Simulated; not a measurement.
SrGaSnH: what symmetry allows forces and stress to be

```
CELL_PARAMETERS angstrom
4.48272 0.00000 0.00000
-2.24136 3.88215 0.00000
0.00000 0.00000 5.65820
ATOMIC_POSITIONS crystal
Sr 0.00000 0.00000 0.00410
Ga 0.66667 0.33333 0.59074
Sn 0.33333 0.66667 0.45375
H 0.66667 0.33333 0.94071
```

All numbers below come from an electronic-structure code, DFT PBEsol, scalar-relativistic, plane waves, PAW.

Plane waves to 420 eV, a k mesh through Γ of 9×9×8 on the computed 4-atom cell and Gaussian smearing (0.05 eV); no spin polarisation.

This distorted cell has space group P3m1, with 6 operations.

Question: Without a calculation: in which directions can each atom feel a force?

Answer: A force must be left unchanged by every operation that keeps its atom in place, so it lies in the space that those operations leave fixed. Atoms that the group maps onto each other feel forces of one size.
```tsv
atom	site symmetry	operations at the site	equivalent to atom	allowed force (Cartesian)
Sr1	3m.	6	1	along (0.00, 0.00, 1.00)
Ga2	3m.	6	2	along (0.00, 0.00, 1.00)
Sn3	3m.	6	3	along (0.00, 0.00, 1.00)
H4	3m.	6	4	along (0.00, 0.00, 1.00)
```

That leaves 4 independent force components of 12, tied by 1 condition that the forces sum to zero, so 3 remain. A relaxation in this cell that keeps the symmetry moves the atoms in these directions alone.

Question: And the stress tensor?

Answer: It must be invariant under the point group, which leaves 2 independent components: yz, xz, xy vanish; xx = yy.

Question: Do the computed values obey this?

Answer: Yes. Forces (eV/Å):
```
Sr1  0.000  0.000 -0.179
Ga2  0.000  0.000  0.398
Sn3  0.000  0.000  0.230
H4   0.000  0.000 -0.449
```

Stress (GPa, compression positive, xx yy zz yz xz xy): -3.08 -3.08 -6.40 0.00 0.00 0.00. The program imposes the same operations on density, forces and stress, so this confirms the analysis and is no independent test of the calculation.

Run time: the PBEsol single point behind this (4 atoms in its input) took 18 s on one thread (processor not recorded). The program was a development build.
